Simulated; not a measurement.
## YOF (R-3m) under strain

A 6-atom cell of YOF started from a crystallographic database, relaxed with r2SCAN. Space group R-3m (No. 166), trigonal; conventional cell a = 3.797 Å, c = 18.903 Å, 13.11 Å³ an atom. Around Y lie 4 O at 2.26–2.27 Å and 4 F at 2.42–2.43 Å; around O lie 4 Y at 2.26–2.27 Å; around F lie 4 Y at 2.42–2.43 Å.

The axes x, y and z are those of this cell:
```
Y O F
1.0
     1.89830    1.09598    6.30098
    -1.89830    1.09598    6.30098
     0.00000   -2.19196    6.30098
Y O F
2 2 2
Direct
  0.24153 0.24153 0.24153
  0.75847 0.75847 0.75847
  0.12126 0.12126 0.12126
  0.87874 0.87874 0.87874
  0.36955 0.36955 0.36955
  0.63045 0.63045 0.63045
```

Unstrained: PBE gives an indirect gap of 5.022 eV, from k = (-0.042, 0.286, -3/8) to k = (-0.010, 0.328, -0.344); the least direct gap is 5.023 eV at k = (-0.010, 0.328, -0.344). Least and direct gap differ so little that the kind isn't settled. r2SCAN gives an indirect gap of 5.493 eV, from k = (-0.042, 0.286, -3/8) to k = (-0.010, 0.328, -0.344); the least direct gap is 5.494 eV at k = (-0.010, 0.328, -0.344). Least and direct gap differ so little that the kind isn't settled. HSE06 gives an indirect gap of 6.642 eV, from k = (-0.042, 0.286, -3/8) to k = (-0.010, 0.328, -0.344); the least direct gap is 6.643 eV at k = (-0.010, 0.328, -0.344). Least and direct gap differ so little that the kind isn't settled. Meshes: PBE 8×8×8, r2SCAN 8×8×8, HSE06 4×4×4. Strains are changes of length per length, and xy shears are angles. After each strain the atoms were relaxed again with r2SCAN within the symmetry that the strain leaves, so tilts or polar shifts that break it weren't tested; points keep the names that they have in the unstrained zone. Spin-unpolarised throughout; all numbers are computed.

Changes of the least gap in eV (an overlap counts as a negative gap):
```json
{"strain": "biaxial -1.17 % in x and y, z held", "volume change (%)": "-2.3", "space group": "R-3m", "PBE": "+0.074", "r2SCAN": "+0.079", "HSE06": "+0.083", "energy rise, r2SCAN (meV/atom)": "4.1"}
{"strain": "uniaxial -2.74 % along z", "volume change (%)": "-2.7", "space group": "R-3m", "PBE": "-0.003", "r2SCAN": "-0.004", "HSE06": "0.000", "energy rise, r2SCAN (meV/atom)": "7.2"}
{"strain": "xy shear, engineering strain (angle) -2.37 %", "volume change (%)": "0.0", "space group": "P-1", "PBE": "-0.009", "r2SCAN": "-0.009", "HSE06": "-0.007", "energy rise, r2SCAN (meV/atom)": "1.6"}
```

Biaxial -1.17 % in x and y, z held. HSE06: the gap goes from 6.642 to 6.725 eV (+0.083 eV); the edges go from (-0.042, 0.286, -3/8) → (-0.010, 0.328, -0.344) to (-0.036, 0.292, -0.370) → (-0.016, 0.323, -0.349). Stress change with r2SCAN, compression positive: xx +4.34, yy +4.34, zz +2.56 GPa.

Uniaxial -2.74 % along z, other directions held. HSE06: the gap goes from 6.642 to 6.642 eV (0.000 eV); the edges go from (-0.042, 0.286, -3/8) → (-0.010, 0.328, -0.344) to (-0.026, 0.302, -0.359) → Γ–S₀ (0.99). Stress change with r2SCAN, compression positive: xx +3.08, yy +3.08, zz +6.57 GPa.

Xy shear, engineering strain (angle) -2.37 %. HSE06: the gap goes from 6.642 to 6.635 eV (-0.007 eV); the edges go from (-0.042, 0.286, -3/8) → (-0.010, 0.328, -0.344) to (0.052, 0.385, -0.281) → (-0.005, 0.328, -1/3). Stress change with r2SCAN, compression positive: xx +0.04, yy +0.04, zz +0.04, xy +1.64, xz +0.62 GPa.

Where an edge lies off the special points, it is a point of the mesh or the k point where a search put PBE's edge or least direct gap, reused for the other functionals, whose own edges may lie a little apart.

Coordinates of k points refer to the reciprocal vectors of the primitive cell of the runs.

The meshes of the hybrids are coarse, so their gaps aren't converged to the digits shown.

Wall time of the runs with 6 atoms in the input: PBE single point (4 runs), 3.5 to 12 s each; r2SCAN single point (4 runs), 6.5 to 21 s each; HSE06 single point (4 runs), 91 s to 2.2 min each. They ran on 4 threads of Intel Xeon at 2.7 GHz. Launch command: `dft run input.yaml --threads 4 --pin off --max-ram 4608MiB --backend cpu --events-out ev --progress --plain --runs-dir out`. The times give a sense of scale, and aren't a controlled comparison. The hosts were shared, and the program was a development build.
